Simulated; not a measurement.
# HfS2: elastic constants with LDA

**Measured values to compare with.**

“Stress-Tuned Optical Transitions in Layered 1T-MX2 (M= Hf, Zr, Sn; X= S, Se) Crystals”, 2022, arxiv:2210.12074 quotes, for a bulk crystal of HfS2: band gap 1.96 eV (indirect).

The system is HfS2.

```
Hf S
1.0
     3.63966    0.00000    0.00000
    -1.81983    3.15204    0.00000
     0.00000    0.00000    6.05556
Hf S
1 2
Direct
  0.00000 0.00000 0.00000
  0.33333 0.66667 0.23605
  0.66667 0.33333 0.76395
```

The cell is a database's computed one.

```yaml
Program: an electronic-structure code
Task: elastic constants
Functional: LDA
Potentials_or_basis: built-in PAW
Cutoff: "420 eV (not typed: the program's choice for these potentials)"
k_mesh: 6 × 6 × 4
Occupations: fixed
Spin: no spin polarisation
Atoms_under_strain: relaxed
```

| Item | Value |
| --- | --- |
| Pressure | -2.8 GPa |
| Band gap on the k mesh | 1.09 eV, indirect (least direct gap 1.81 eV) |
| Voigt bulk modulus | 31 GPa |

Stress tensor (GPa, compression positive):
```
-3.50  0.00  0.00
 0.00 -3.50  0.00
 0.00  0.00 -1.38
```

Levels at points of the mesh, in eV from the valence-band top:
```csv
k point,band 16,band 17,band 18,band 19,band 20,band 21,band 22,band 23
"(0.00, 0.00, 0.00)",-2.85,-0.04,-0.01,-0.01,1.87,1.87,2.61,5.28
"(0.00, 0.00, -0.50)",-2.82,-1.61,-0.09,-0.09,1.84,1.84,2.86,5.94
"(0.00, -0.50, 0.00)",-2.50,-2.41,-1.72,-1.23,1.25,3.86,3.89,6.26
"(0.00, -0.50, -0.50)",-2.60,-2.29,-1.06,-0.87,1.09,3.88,3.91,5.70
```

Elastic tensor in Voigt notation (GPa, in the Cartesian axes of the cell as first typed):
```
126  17  -4   0   0   0
 17 126  -4   0   0   0
 -2  -2   3   0   0   0
  0   0   0   4   0   0
  0   0   0   0   4   0
  0   0   0   0   0  54
```

It took 85 s on 2 threads of Intel(R) Xeon(R) Processor @ 2.50GHz (Skylake/Cascade Lake) (shared host), peak memory 0.43 GiB.

Against the measured gap of HfS2, 1.96 eV (indirect; quoted in “Stress-Tuned Optical Transitions in Layered 1T-MX2 (M= Hf, Zr, Sn; X= S, Se) Crystals”, 2022, arxiv:2210.12074), the calculated 1.09 eV is off by -0.87 eV. Spin-orbit coupling on Hf is left out. The value is that of LDA on a finite k mesh, which can miss the band edges, without temperature or zero-point motion. Semilocal functionals fall short of measured gaps as a rule. The cell is a database's relaxed one, not the measured one, which moves gaps too.

Caveat: spin-orbit coupling is left out, which moves the levels of the heavy elements; the PAW data sets come from PBE, with cores solved anew for the run's functional, which leaves a small shift of forces and pressure.
